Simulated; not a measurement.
**TlI under changes of volume**

One of the cells (36.991 Å³/atom); the others are scaled copies at fixed shape and fractional positions:

```xyz
2
Lattice="4.1980 0.0000 0.0000 0.0000 4.1980 0.0000 0.0000 0.0000 4.1980" Properties=species:S:1:pos:R:3 pbc="T T T"
Tl    0.0000    0.0000    0.0000
I     2.0990    2.0990    2.0990
```

```yaml
Program: an electronic-structure code
Functional: r2SCAN
Potentials_or_basis: all-electron LAPW, scalar-relativistic
Cutoff: 128 eV (chosen from the basis error)
Basis_error_allowed: 0.001 eV/atom
k_mesh: 6 × 6 × 6
Occupations: fermi-dirac, width 0.05 eV
Spin: no spin polarisation
```

```csv
volume (Å³/atom),energy over the lowest point (meV/atom),pressure (GPa),gap on the mesh (eV)
34.772,23.92,2.4,1.72
35.511,14.20,1.8,1.81
36.251,?,?,?
36.991,2.72,0.7,1.96
37.731,0.37,0.3,2.03
38.471,0.00,-0.1,2.09
39.211,1.35,-0.5,2.15
```

Q: What does the run at 36.251 Å³/atom give?

A: Energy over the lowest point 7.23 meV/atom; pressure 1.2 GPa; gap on the mesh 1.89 eV.

Worked out: A Birch-Murnaghan fit of order 3 (a polynomial in V^(-2/3)) to the other rows has its minimum at 38.25 Å³/atom with B0 = V·E''(V) = 20 GPa and B' = 4.9. It gives 7.23 meV/atom at 36.251 Å³/atom, against the run's 7.23, and -dE/dV = 1.2 GPa, against 1.2. A straight line through the other rows of the gap, of slope 3.57 eV per unit of ln V, gives 1.88 eV, against the run's 1.89.

Energies are extrapolated to zero smearing.

Caveats: spin-orbit coupling is left out, which as a rule narrows the gap of such compounds by several tenths of an eV.

A mesh can miss the band edges.

Timing: 7 timed runs behind this (r2SCAN single point; inputs of 2 atoms) needed 5.8 to 6.3 s of wall time each (median 6.2 s), on one thread of Intel Xeon Platinum 8488C (Sapphire Rapids). Launch command: `dft run input.yaml --threads 1 --pin off --max-ram 3072MiB --backend cpu --events-out ev --progress --plain --runs-dir out`. The hosts were shared with other jobs. The program was a development build.
